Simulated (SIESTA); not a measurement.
LaP:

```
CELL_PARAMETERS angstrom
0.00000 3.01250 3.01250
3.01250 0.00000 3.01250
3.01250 3.01250 0.00000
ATOMIC_POSITIONS crystal
La 0.00000 0.00000 0.00000
P 0.50000 0.50000 0.50000
```

Base run:

| Property | Result |
| --- | --- |
| Program | SIESTA 5.4.2 |
| Functional | PBEsol |
| Potentials or basis | PseudoDojo 0.4 standard (PBEsol files) |
| Basis | DZP (energy shift 0.003 Ry; two zetas on semicore shells) |
| Grid cutoff | 800 Ry |
| Energy shift | 0.003 Ry |
| k mesh | 8 × 8 × 8 |
| Occupations | fermi-dirac, width 0.05 eV |
| Spin | no spin polarisation |

Its results: band gap on the k mesh none (metal or under the smearing width); pressure -0.5 GPa.

**Question.** The run is repeated on the same cell with these changes: functional from PBEsol to LDA; potentials or basis from PseudoDojo 0.4 standard (PBEsol files) to PseudoDojo 0.4 standard (PBE and LDA files). What comes out?

**Answer.** Band gap on the k mesh none (metal or under the smearing width); pressure -1.9 GPa.

Caveats: spin-orbit coupling is left out, which moves the levels of the heavy elements; the basis of atomic orbitals isn't converged, which shifts pressures, moduli and gaps; the potentials were made for another functional, which shifts forces and pressure (some runs).

Wall-clock times with 2 atoms in the input: LDA band structure, 52 s; PBEsol band structure, 53 s. They ran on one thread of AMD EPYC 7R43 (Zen 3). Launch command: `siesta LaP.fdf > LaP.out 2>&1`. Each time covers all that its run computed. The hosts were shared with other jobs, which can slow a run.
